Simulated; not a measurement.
# Two inputs for Bi2O3

Cell: a structure deposited in the COD, ions relaxed with PBE at fixed cell.

Space group I23 (No. 197); a = 10.0800 Å.

```csv
site,Wyckoff,site symmetry,x,y,z
Bi,24f,1,0.3400,0.1510,0.0401
O13,24f,1,0.3320,0.0810,0.2455
O25,12d,2..,0.2015,0.0000,0.0000
```

One atom of each set is listed; the run and its k-mesh use a cell of 30 atoms with edges of 8.73, 8.73, 8.73 Å.

Reference run. The numbers come from a DFT calculation (PBE, plane waves and PAW, scalar-relativistic, 420 eV cutoff, Γ-centred 3×3×3 k-points, Fermi–Dirac smearing 0.02 eV).

(1) The input is changed as follows: `basis.xc_grid`: not typed → 3. What happens to V_zz (10²¹ V/m²) and η?

Answers

(1) 

| site | V_zz reference | η reference | V_zz changed | η changed |
| --- | --- | --- | --- | --- |
| Bi | 38.7 | 0.74 | 38.7 | 0.74 |
| O13 | 7.58 | 0.70 | 7.58 | 0.70 |
| O25 | 7.59 | 0.91 | 7.59 | 0.91 |

All printed values agree.

On the reference run: At this cell the PBE pressure is 12 GPa, so with PBE the cell would grow if it were relaxed. The entry's cell may itself be off. Spin–orbit coupling is left out, which by the program's warning shifts gradients at and beside heavy atoms such as Bi by some per cent, and by up to a factor of two.

Timing: of two timed runs behind this (inputs of 30 atoms), the shorter took 35 s of wall time and the longer 2.6 min, on one thread of Intel Xeon 6975P-C (Granite Rapids). Launch command: `dft run input.yaml --threads 1 --pin off --max-ram 3072MiB --backend cpu --events-out ev --progress --plain --runs-dir out`. The hosts were shared with other jobs. The program was a development build.
